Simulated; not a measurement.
# InP under changes of volume

One of the cells (25.728 Å³/atom); the others are scaled copies at fixed shape and fractional positions:

```
In P
1.0
     4.16811    0.00000    0.00000
    -2.08406    3.60969    0.00000
     0.00000    0.00000    6.83999
In P
2 2
Direct
  0.33333 0.66667 0.00020
  0.66667 0.33333 0.50020
  0.33333 0.66667 0.37480
  0.66667 0.33333 0.87480
```

Measurements of this composition are mostly on another form, of space group No. 216.

```yaml
Program: an electronic-structure code
Functional: r2SCAN
Potentials_or_basis: built-in PAW
Cutoff: "500 eV (not typed: the program's choice for these potentials)"
k_mesh: 7 × 7 × 4
Occupations: fermi-dirac, width 0.05 eV
Spin: no spin polarisation
```

| volume (Å³/atom) | energy over the lowest point (meV/atom) | pressure (GPa) | gap on the mesh (eV) | largest force (eV/Å) |
| --- | --- | --- | --- | --- |
| 24.184 | 23.01 | 5.0 | 1.48 | 0.019 |
| 24.699 | 10.03 | 3.2 | 1.35 | 0.012 |
| 25.213 | 2.55 | 1.5 | 1.23 | 0.007 |
| 25.728 | 0.00 | 0.1 | 1.11 | 0.002 |
| 26.242 | ? | ? | ? | ? |
| 26.757 | 7.65 | -2.4 | 0.87 | 0.007 |
| 27.272 | 16.97 | -3.4 | 0.76 | 0.011 |

Question: What does the run at 26.242 Å³/atom give?

Answer: Energy over the lowest point 1.85 meV/atom; pressure -1.2 GPa; gap on the mesh 0.99 eV; largest force 0.003 eV/Å.

Worked out: A Birch-Murnaghan fit of order 3 (a polynomial in V^(-2/3)) to the other rows has its minimum at 25.76 Å³/atom with B0 = V·E''(V) = 68 GPa and B' = 4.6 at fixed shape and positions, which overstates the stiffness. It gives 1.85 meV/atom at 26.242 Å³/atom, against the run's 1.85, and -dE/dV = -1.2 GPa, against -1.2. A straight line through the other rows of the gap, of slope -6 eV per unit of ln V (its deformation potential), gives 0.99 eV, against the run's 0.99.

Energies are extrapolated to zero smearing.

Caveats: odd divisions of the mesh miss points on the zone boundary, where band edges often lie, so the gap on the mesh can be too wide; spin-orbit coupling is left out, which moves the levels of the heavy elements; the PAW data sets come from PBE, with cores solved anew for the run's functional, which leaves a small shift of forces and pressure.

Timing: 7 timed runs behind this (r2SCAN single point; inputs of 4 atoms) took 7.2 to 9.3 s of wall time each (median 7.8 s), on 2 threads of Arm Neoverse V1. Launch command: `dft run input.yaml --threads 2 --pin off --max-ram 5120MiB --backend cpu --events-out ev --progress --plain --runs-dir out`. The hosts were shared with other jobs. The program was a development build.
